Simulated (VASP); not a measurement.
# InAs (P6_3mc) in VASP: notebook, part 2 of 2

VASP 6.6.1. The steps go on from the part before.

## Step 4: Relaxation of cell and atoms, PBE+D3

INCAR

```
ALGO     = Normal         # electronic algorithm
EDIFF    = 1E-6           # SCF threshold, eV
EDIFFG   = -0.01          # ionic threshold
ENCUT    = 600            # plane-wave cutoff, eV
GGA      = PE             # functional
IBRION   = 2              # ionic algorithm
ISIF     = 3              # what is computed and relaxed
ISMEAR   = -1             # smearing method
IVDW     = 11             # dispersion correction
LASPH    = T              # aspherical terms in the spheres
LCHARG   = F              # write CHGCAR
LREAL    = F              # projectors in reciprocal space
LWAVE    = F              # write WAVECAR
NELM     = 100            # most SCF steps
NSW      = 60             # ionic steps
PREC     = Accurate       # precision mode
SIGMA    = 0.05           # smearing width, eV
```

KPOINTS

```
k-points
0
Gamma
  7 7 4
```

POSCAR

```
InAs
1.0
    4.3113997005      0.0000000000      0.0000000000
   -2.1556998503      3.7337816665      0.0000000000
    0.0000000000      0.0000000000      7.0887855800
In As
2 2
Direct
    0.3333333333      0.6666666667      0.0005881400
    0.6666666667      0.3333333333      0.5005881400
    0.3333333333      0.6666666667      0.3749118600
    0.6666666667      0.3333333333      0.8749118600
```

Potentials or basis: VASP PAW PBE potentials, release 64 (In_d, As).

Command:

```sh
cat potpaw_PBE.64/In_d/POTCAR potpaw_PBE.64/As/POTCAR > POTCAR
mpirun -np 1 vasp_std > vasp.out
```

OUTCAR:

```text
EDIFF = 1E-6
   EDIFFG = -0.01
   ENCUT = 600
   GGA = PE
   IBRION = 2
   ISIF = 3
   ISMEAR = -1
   IVDW = 11
   LASPH = T
   LREAL = F
   NELM = 100
   NSW = 60
   PREC = Accurate
 IVDW          = 11

 ion  position               nearest neighbor table
   1  0.333  0.667  0.001-   4 2.64   4 2.64   4 2.64   3 2.65
   2  0.667  0.333  0.501-   3 2.64   3 2.64   3 2.64   4 2.65
   3  0.333  0.667  0.375-   2 2.64   2 2.64   2 2.64   1 2.65
   4  0.667  0.333  0.875-   1 2.64   1 2.64   1 2.64   2 2.65

  LATTYP: Found a hexagonal cell.
 ALAT       =     4.3113997005
 C/A-ratio  =     1.6441958697

  Lattice vectors:

 A1 = (   4.3113997005,   0.0000000000,   0.0000000000)
 A2 = (  -2.1556998503,   3.7337816665,   0.0000000000)
 A3 = (   0.0000000000,   0.0000000000,   7.0887855800)

Analysis of symmetry for initial positions (statically):
=====================================================================
 Subroutine PRICEL returns:
 Original cell was already a primitive cell.

 Routine SETGRP: Setting up the symmetry group for a
 hexagonal supercell.

 Subroutine GETGRP returns: Found 12 space group operations
 (whereof  6 operations were pure point group operations)
 out of a pool of 24 trial point group operations.

The static configuration has the point symmetry C_3v.
 The point group associated with its full space group is C_6v.

[... 141 lines left out ...]
   GGA     = PE    functional components
   LHFCALC =     F    Hartree Fock is set to
   AEXX    =    0.0000 exact exchange contribution
   IVDW    =    11    specifies the selected vdW correction
   LEPSILON=     F    determine dielectric tensor
   LRPA    =     F    only Hartree local field effects (RPA)
 conjugate gradient relaxation of ions
 non-spin polarized calculation
  energy-cutoff  :      600.00
  volume of cell :      114.11
 maximum number of plane-waves:      3841
 NGX is ok and might be reduce to    36
   NGX = 17   NGY = 17   NGZ = 29

--------------------------------------- Ionic step        1  -------------------------------------------

 number of electron      35.9999994 magnetization

 Free energy of the ion-electron system (eV)
  ---------------------------------------------------
  ext. energy  EPLUGINS =         0.00000000
  ---------------------------------------------------
  free energy    TOTEN  =       -15.37151078 eV

  energy without entropy =      -15.37030413  energy(sigma->0) =      -15.37090745

------------------------ aborting loop because EDIFF is reached ----------------------------------------

 Edisp (eV)   -0.86367

 E8    (eV) :    -0.5185
[... 75 lines left out ...]
--------------------------------------- Ionic step        3  -------------------------------------------

 number of electron      35.9999996 magnetization

 Free energy of the ion-electron system (eV)
  ---------------------------------------------------
  ext. energy  EPLUGINS =         0.00000000
  ---------------------------------------------------
  free energy    TOTEN  =       -15.38785526 eV

  energy without entropy =      -15.38663350  energy(sigma->0) =      -15.38724438

 E-fermi :   4.1338     XC(G=0):  -8.8875

 val. band max:        4.1109345203   @ k =   0.0000   0.0000   0.0000
 cond. band min:       4.7549529883   @ k =   0.0000   0.0000   0.0000
 fundamental gap:      0.6440184679
 Fermi energy:         4.1337913259

 k-point     1 :       0.0000    0.0000    0.0000
  band No.  band energies     occupation
      1     -10.3506      2.00000
      2     -10.2485      2.00000
      3     -10.2442      2.00000
      4     -10.2442      2.00000
      5     -10.2273      2.00000
      6     -10.2273      2.00000
[... 624 lines left out ...]
  FREE ENERGIE OF THE ION-ELECTRON SYSTEM (eV)
  ---------------------------------------------------
  free  energy   TOTEN  =       -16.2388602091 eV

  energy  without entropy=      -16.2376384489  energy(sigma->0) =      -16.23824933

 reached required accuracy - stopping structural energy minimisation
```

CONTCAR:

```text
InAs
   1.00000000000000
     4.3319816800908155   -0.0000000000002756    0.0000000000000000
    -2.1659908400958847    3.7516061836859333    0.0000000000000000
     0.0000000000000000    0.0000000000000000    7.1197536469402714
  In              As
     2     2
Direct
     0.3333333332999970    0.6666666667000030    0.0006347388001616
     0.6666666667000030    0.3333333332999970    0.5006347388001616
     0.3333333332999970    0.6666666667000030    0.3748652611998337
     0.6666666667000030    0.3333333332999970    0.8748652611998337

  0.00000000E+00  0.00000000E+00  0.00000000E+00
  0.00000000E+00  0.00000000E+00  0.00000000E+00
  0.00000000E+00  0.00000000E+00  0.00000000E+00
  0.00000000E+00  0.00000000E+00  0.00000000E+00
```

Wall time 2.1 min (1 thread of Intel Xeon Platinum 8488C (Sapphire Rapids), shared host); peak memory 0.31 GiB.

Results:

| Property | Result |
| --- | --- |
| Free energy | -16.2389 eV |
| Relaxed volume | 28.93 Å³/atom |
| Relaxed cell | a = 4.332 Å, b = 4.332 Å, c = 7.120 Å, α = 90.00°, β = 90.00°, γ = 120.00° |
| Space group after relaxing (to 0.05 Å) | P6_3mc (No. 186) |
| Energy gained by relaxing | 0.9 meV/atom |
| Ionic steps | 3 |
| Pressure after relaxing | 0.0 GPa |
| Band gap on the k mesh | none (metal or under the smearing width) |
| Dispersion energy per atom | -0.213 eV |

The path:
```tsv
step	energy change (eV)	largest force (eV/Å)	pressure (GPa)	volume (Å³)
1	0.0000	0.0095	0.75	114.11
2	-0.0031	0.0064	-0.27	116.34
3	-0.0037	0.0020	0.00	115.71
```

Final structure:
```
In As
1.0
     4.33198    0.00000    0.00000
    -2.16599    3.75161    0.00000
     0.00000    0.00000    7.11975
In As
2 2
Direct
  0.33333 0.66667 0.00063
  0.66667 0.33333 0.50063
  0.33333 0.66667 0.37487
  0.66667 0.33333 0.87487
```

Caveat: pairwise dispersion overbinds metals, which lowers pressure and volume; this crystal is a semiconductor, whose small gap the functional closes, so the metal is an error of the method.

## Step 5: Relaxation of cell and atoms, PBE+D3(BJ)

INCAR

```
  ALGO = Normal
  EDIFF = 1E-6
  EDIFFG = -0.01
  ENCUT = 600
  GGA = PE
  IBRION = 2
  ISIF = 3
  ISMEAR = -1
  IVDW = 12
  LASPH = True
  LCHARG = False
  LREAL = False
  LWAVE = False
  NELM = 80
  NSW = 60
  PREC = Accurate
  SIGMA = 0.05
```

KPOINTS is that of step 4.

POSCAR is that of step 4.

Potentials or basis: VASP PAW PBE potentials, release 64 (In_d, As).

Command:

```sh
cat potpaw_PBE.64/In_d/POTCAR potpaw_PBE.64/As/POTCAR > POTCAR
mpirun -np 1 vasp_std > vasp.out
```

OUTCAR:

```text
EDIFF = 1E-6
   EDIFFG = -0.01
   ENCUT = 600
   GGA = PE
   IBRION = 2
   ISIF = 3
   ISMEAR = -1
   IVDW = 12
   LASPH = True
   LREAL = False
   NELM = 80
   NSW = 60
   PREC = Accurate
 IVDW          = 12

 ion  position               nearest neighbor table
   1  0.333  0.667  0.001-   4 2.64   4 2.64   4 2.64   3 2.65
   2  0.667  0.333  0.501-   3 2.64   3 2.64   3 2.64   4 2.65
   3  0.333  0.667  0.375-   2 2.64   2 2.64   2 2.64   1 2.65
   4  0.667  0.333  0.875-   1 2.64   1 2.64   1 2.64   2 2.65

  LATTYP: Found a hexagonal cell.
[... 858 lines left out ...]
  --------------------------------------------------------------------------------------
  -------------------------------------------------------------------------------------
  Total      -0.03469    -0.03469    -0.00206     0.00000    -0.00000     0.00000
  in kB      -0.48572    -0.48572    -0.02889     0.00000    -0.00000     0.00000
  external pressure =       -0.33 kB  Pullay stress =        0.00 kB

 VOLUME and BASIS-vectors are now :
 -----------------------------------------------------------------------------
  energy-cutoff  :      600.00
  volume of cell :      114.42
      direct lattice vectors                 reciprocal lattice vectors
     4.315774019 -0.000000000  0.000000000     0.231708147  0.133776761  0.000000000
    -2.157887009  3.737569937  0.000000000     0.000000000  0.267553522  0.000000000
     0.000000000  0.000000000  7.093652532     0.000000000  0.000000000  0.140971100

 POSITION                                       TOTAL-FORCE (eV/Angst)
 -----------------------------------------------------------------------------------
     -0.00000      2.49171      0.00477        -0.000000      0.000000     -0.000470
      2.15789      1.24586      3.55159         0.000000      0.000000     -0.000470
     -0.00000      2.49171      2.65890         0.000000     -0.000000      0.000470
      2.15789      1.24586      6.20573        -0.000000      0.000000      0.000470
 -----------------------------------------------------------------------------------
    total drift:                               -0.000000      0.000000     -0.002096

  FREE ENERGIE OF THE ION-ELECTRON SYSTEM (eV)
  ---------------------------------------------------
  free  energy   TOTEN  =       -16.6175058033 eV

  energy  without entropy=      -16.6162997493  energy(sigma->0) =      -16.61690278

 reached required accuracy - stopping structural energy minimisation
```

OSZICAR:

```text
N       E                     dE             d eps       ncg     rms          rms(c)
DAV:   1     0.309486724730E+03    0.30949E+03   -0.18391E+04  1056   0.199E+03
DAV:   2     0.158342665100E+02   -0.29365E+03   -0.28870E+03  1062   0.438E+02
DAV:   3    -0.147058150779E+02   -0.30540E+02   -0.30367E+02  1326   0.153E+02
DAV:   4    -0.158625219079E+02   -0.11567E+01   -0.11550E+01  1176   0.326E+01
[... 14 lines left out ...]
DAV:   3    -0.153753294198E+02    0.35153E-03   -0.12533E-03  1352   0.623E-01    0.413E-02
DAV:   4    -0.153753253189E+02    0.41009E-05   -0.80317E-05  1134   0.735E-02    0.368E-02
DAV:   5    -0.153753183246E+02    0.69943E-05   -0.58678E-06  1354   0.226E-02    0.260E-02
DAV:   6    -0.153753101113E+02    0.82133E-05   -0.39734E-06   984   0.235E-02    0.141E-02
DAV:   7    -0.153753106831E+02   -0.57181E-06   -0.10663E-06   600   0.187E-02
   2 F= -.16617506E+02 E0= -.16616903E+02  d E =-.674633E-04
```

CONTCAR:

```text
InAs
   1.00000000000000
     4.3157740188964704   -0.0000000000000585    0.0000000000000000
    -2.1578870094983365    3.7375699373556093    0.0000000000000000
     0.0000000000000000    0.0000000000000000    7.0936525324566695
  In              As
     2     2
Direct
     0.3333333332999970    0.6666666667000030    0.0006719813413005
     0.6666666667000030    0.3333333332999970    0.5006719813413004
     0.3333333332999970    0.6666666667000030    0.3748280186586948
     0.6666666667000030    0.3333333332999970    0.8748280186586949

  0.00000000E+00  0.00000000E+00  0.00000000E+00
  0.00000000E+00  0.00000000E+00  0.00000000E+00
  0.00000000E+00  0.00000000E+00  0.00000000E+00
  0.00000000E+00  0.00000000E+00  0.00000000E+00
```

It took 83 s on 1 thread of Intel Xeon Platinum 8488C (Sapphire Rapids), shared host; peak memory 0.31 GiB.

Results:

| Quantity | Value |
| --- | --- |
| Free energy | -16.6175 eV |
| Relaxed volume | 28.61 Å³/atom |
| Relaxed cell | a = 4.316 Å, b = 4.316 Å, c = 7.094 Å, α = 90.00°, β = 90.00°, γ = 120.00° |
| Space group after relaxing (to 0.05 Å) | P6_3mc (No. 186) |
| Energy gained by relaxing | 0.0 meV/atom |
| Ionic steps | 2 |
| Pressure after relaxing | 0.0 GPa |
| Band gap on the k mesh | none (metal or under the smearing width) |
| Dispersion energy per atom | -0.311 eV |

Final structure:
```
In As
1.0
     4.31577    0.00000    0.00000
    -2.15789    3.73757    0.00000
     0.00000    0.00000    7.09365
In As
2 2
Direct
  0.33333 0.66667 0.00067
  0.66667 0.33333 0.50067
  0.33333 0.66667 0.37483
  0.66667 0.33333 0.87483
```

Caveat: pairwise dispersion overbinds metals, which lowers pressure and volume; this crystal is a semiconductor, whose small gap the functional closes, so the metal is an error of the method.

## Step 6: For comparison

An earlier run on the cell as given: functional PBE; potentials or basis VASP PAW PBE potentials, release 64 (In_d, As); cutoff 520 eV; k mesh 7 × 7 × 4; occupations fermi-dirac, width 0.05 eV; no spin polarisation.

* Pressure: 2.0 GPa
* Largest force: 0.009 eV/Å
* Band gap on the k mesh: none (metal or under the smearing width)

## Step 7: Overview

| task | level | cell | cutoff (eV) | smearing | gap on the mesh (eV) | pressure (GPa) | relaxed volume (Å³/atom) | largest force (eV/Å) |
| --- | --- | --- | --- | --- | --- | --- | --- | --- |
| single point | PBE | as given | 520 | gaussian 0.018 eV | none | 2.0 | - | 0.01 |
| single point | PBE | as given | 520 | gaussian 0.028 eV | none | 2.0 | - | 0.01 |
| relaxation of cell and atoms | PBE+D3 | relaxed | 600 | fermi-dirac 0.05 eV | none | 0.0 | 28.93 | - |
| relaxation of cell and atoms | PBE+D3(BJ) | relaxed | 600 | fermi-dirac 0.05 eV | none | 0.0 | 28.61 | - |
| single point | PBE | as given | 520 | fermi-dirac 0.05 eV | none | 2.0 | - | 0.01 |

Alike in all rows: potentials or basis VASP PAW PBE potentials, release 64 (In_d, As); no spin polarisation; k mesh 7 × 7 × 4.

Every run on the cell as given and a fine mesh finds a metal.

Caveats: this crystal is a semiconductor, whose small gap the functional closes, so the metal is an error of the method; pairwise dispersion overbinds metals, which lowers pressure and volume (some runs).

Absolute energies hang on the potentials; compare differences alone.
